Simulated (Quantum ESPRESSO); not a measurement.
The system is LaS.

```
La S
1.0
     0.00000    2.92700    2.92700
     2.92700    0.00000    2.92700
     2.92700    2.92700    0.00000
La S
1 1
Direct
  0.00000 0.00000 0.00000
  0.50000 0.50000 0.50000
```

* Program: Quantum ESPRESSO 7.5
* Task: single point
* Functional: PBE
* Potentials or basis: SSSP 1.3 efficiency PBE
* Cutoff: 748 eV
* Density cutoff: 5987 eV
* k mesh: 8 × 8 × 8
* Occupations: fermi-dirac, width 0.05 eV
* Spin: no spin polarisation

On this cell: pressure 1.4 GPa; largest force zero by symmetry; band gap on the k mesh none (metal or under the smearing width).

The same run follows on a disturbed copy (atoms moved at random, drawn with an rms of 0.05 Å):

```
La S
1.0
     0.00000    2.92700    2.92700
     2.92700    0.00000    2.92700
     2.92700    2.92700    0.00000
La S
1 1
Direct
  0.99622 0.01299 0.99032
  0.51666 0.49436 0.49167
```

Question: What changes?

Answer: The energy (extrapolated to zero smearing) moves by +10.8 meV/atom; pressure 1.6 GPa; largest force 0.528 eV/Å; band gap on the k mesh none (metal or under the smearing width).

Forces in eV/Å, atoms in the order of the input:
```
La  -0.327  0.414  0.034
S    0.327 -0.414 -0.034
```

Stress tensor (GPa, compression positive):
```
 1.64  0.09  0.01
 0.09  1.76 -0.01
 0.01 -0.01  1.43
```

Run times: of two timed runs behind this (PBE single point; inputs of 2 atoms), the shorter needed 80 s of wall time and the longer 4.2 min, on one thread of Intel Xeon Platinum 8488C (Sapphire Rapids). Launch command: `OMP_NUM_THREADS=1 pw.x -in pw.in > pw.out`. The hosts were shared, so the times are rough.
